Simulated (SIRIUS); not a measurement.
Crystal: RbCl.

```
Rb Cl
1.0
     3.93597    0.00000    0.00000
     0.00000    3.93597    0.00000
     0.00000    0.00000    3.93597
Rb Cl
1 1
Direct
  0.00000 0.00000 0.00000
  0.50000 0.50000 0.50000
```

Measurements of this composition are mostly on another form, of space group No. 225.

| Property | Result |
| --- | --- |
| Program | SIRIUS 7.10.0 |
| Task | single point |
| Functional | PBE |
| Potentials or basis | PseudoDojo 0.4.1 PBE standard (scalar relativistic) |
| Cutoff | 807 eV |
| Density cutoff | 3227 eV |
| k mesh | 7 × 7 × 7 |
| Occupations | fermi-dirac, width 0.05 eV |
| Spin | no spin polarisation |

On this cell: pressure 0.9 GPa; largest force zero by symmetry; band gap on the k mesh 4.99 eV.

The same run follows on a disturbed copy (atoms moved at random, drawn with an rms of 0.05 Å):

```
CELL_PARAMETERS angstrom
3.93597 0.00000 0.00000
0.00000 3.93597 0.00000
0.00000 0.00000 3.93597
ATOMIC_POSITIONS crystal
Rb 0.00691 0.01004 0.99409
Cl 0.50768 0.51469 0.51125
```

Question: What does the disturbed cell give?

Answer: The energy moves by +1.1 meV/atom; pressure 0.9 GPa; largest force 0.063 eV/Å; band gap on the k mesh 4.99 eV.

Forces on the atoms (eV/Å):
```
Rb   0.003  0.017  0.060
Cl  -0.003 -0.017 -0.060
```

Caveats: an odd mesh through Γ misses points on the zone boundary, where band edges often lie.

Time and hardware: of two timed runs behind this (PBE single point; inputs of 2 atoms), the shorter took 26 s of wall time and the longer 3.6 min, on one thread of Arm Neoverse V1. The hosts were shared, so the times are rough.
